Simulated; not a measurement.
## Convergence test, HfH3

All numbers below come from DFT PBE, scalar-relativistic, plane waves, PAW.

```
Hf H
1.0
    -1.51737    1.51271    3.06452
     1.50010   -1.52301    3.06101
     1.54683    1.55246   -3.06970
Hf H
1 3
Direct
  0.99757 0.99572 0.99089
  0.73274 0.25752 0.48570
  0.22152 0.72144 0.48195
  0.50363 0.51251 0.97904
```

```json
{"plane-wave cutoff": "420 eV", "occupation rule": "Gaussian smearing, 0.1 eV", "spin treatment": "unpolarised"}
```

The atoms are held and the k-point mesh is swept. Energies are extrapolated to zero smearing and count from the reference run, 10×10×12. The cell was strained and its atoms displaced at random, so that forces don't vanish. The meshes are Γ-centred. Spin–orbit coupling is left out. Pressure is positive in compression.

Problem. One run gave ΔE = 860 meV/atom and P = 18.44 GPa. Which k-point mesh did it use, of 1×1×1, 2×2×4, 4×4×4, 4×4×6, 6×6×8, 8×8×8?

Solution. 1×1×1. All runs:

```csv
mesh,ΔE (meV/atom),P (GPa),largest change of a force component (eV/Å),irreducible points
1×1×1,860,18.44,5.812,1
2×2×4,140,5.77,0.348,12
4×4×4,42.9,1.49,0.077,36
4×4×6,-5.78,-0.01,0.023,52
6×6×8,-0.72,0.18,0.014,148
8×8×8,3.65,0.34,0.013,260
10×10×12,0.00,0.21,0.000,604
```

Time and hardware: 7 timed runs behind this (PBE single point; inputs of 4 atoms) took 0.42 to 7.7 s of wall time each (median 1.1 s), on 2 threads (processor not recorded). The program was a development build.
